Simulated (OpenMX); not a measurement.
## CuO (Tenorite): equation of state with LDA

CuO (Tenorite):

```
Cu O
1.0
     2.34185   -1.71130    0.00000
     2.34185    1.71130    0.00000
    -0.85003    0.00000    5.05787
Cu O
2 2
Direct
  0.50000 0.00000 0.50000
  0.00000 0.50000 0.00000
  0.41840 0.58160 0.75000
  0.58160 0.41840 0.25000
```

- Program: OpenMX 3.8.5
- Task: equation of state
- Functional: LDA
- Potentials or basis: OpenMX 2013 LDA set, Cu6.0H-s3p2d2, O6.0-s2p2d1, fixed grid of 36 × 36 × 70 points
- k mesh: 11 × 11 × 5
- Occupations: fermi-dirac, width 0.05 eV
- Spin: no spin polarisation

```yaml
Equilibrium_volume: 9.78 Å³/atom
Bulk_modulus_at_fixed_shape_and_positions: 202 GPa
Pressure_derivative_of_the_bulk_modulus: 4.6
```

Energy against volume, from the lowest point:
```
volume (Å³/atom)  energy (meV/atom)
           9.527               4.31
           9.730               0.00
           9.932               1.17
          10.135               7.21
          10.338              17.60
          10.540              31.83
          10.743              49.54
```

Caveat: volumes in these bases differ from converged ones by about 1 %, for some elements by several; the cell was scaled at fixed shape and fractional positions, which overstates the stiffness of a crystal with free parameters, most of all of layers and chains; the basis of atomic orbitals isn't converged, which shifts pressures, moduli and gaps; the run has no spin polarisation.
